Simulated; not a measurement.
Al2Ru at several levels of theory

One geometry, relaxed with PBE, and single points on it; plane waves with PAW potentials, scalar-relativistic unless the row names spin-orbit coupling. No spin polarisation. Meshes are on the primitive cell of 6 atoms. Gaps are the least over mesh and band path; pressure is positive in compression. Smearing is Gaussian, 0.01 eV.

```yaml
crystal:
  lattice:
    - [0.00000, 4.02632, 4.41770]
    - [2.36907, 0.00000, 4.41770]
    - [2.36907, 4.02632, 0.00000]
  atoms:
    - { symbol: Al, position: [0.07901, 0.42099, 0.07901] }
    - { symbol: Al, position: [0.42099, 0.07901, 0.42099] }
    - { symbol: Al, position: [0.17099, 0.82901, 0.17099] }
    - { symbol: Al, position: [0.82901, 0.17099, 0.82901] }
    - { symbol: Ru, position: [0.75000, 0.75000, 0.75000] }
    - { symbol: Ru, position: [0.50000, 0.50000, 0.50000] }
```

| level | cutoff (eV) | k mesh | gap (eV) | pressure (GPa) | rough cost with bands (core-min) |
| --- | --- | --- | --- | --- | --- |
| PBE | 420 | 10×10×10 | 0.08 | 0.0 | 3 |
| r2SCAN | 500 | 10×10×10 | 0.16 | -3.8 | 4 |
| PBE with spin-orbit coupling | 420 | 10×10×10 | 0.08 | 0.0 | 5 |
| LDA | 420 | 10×10×10 | 0.06 | -8.2 | 3 |

Hardware used for the timed runs behind this: one thread of Intel Xeon at 2.7 GHz. The hosts were shared with other jobs. The program was a development build.
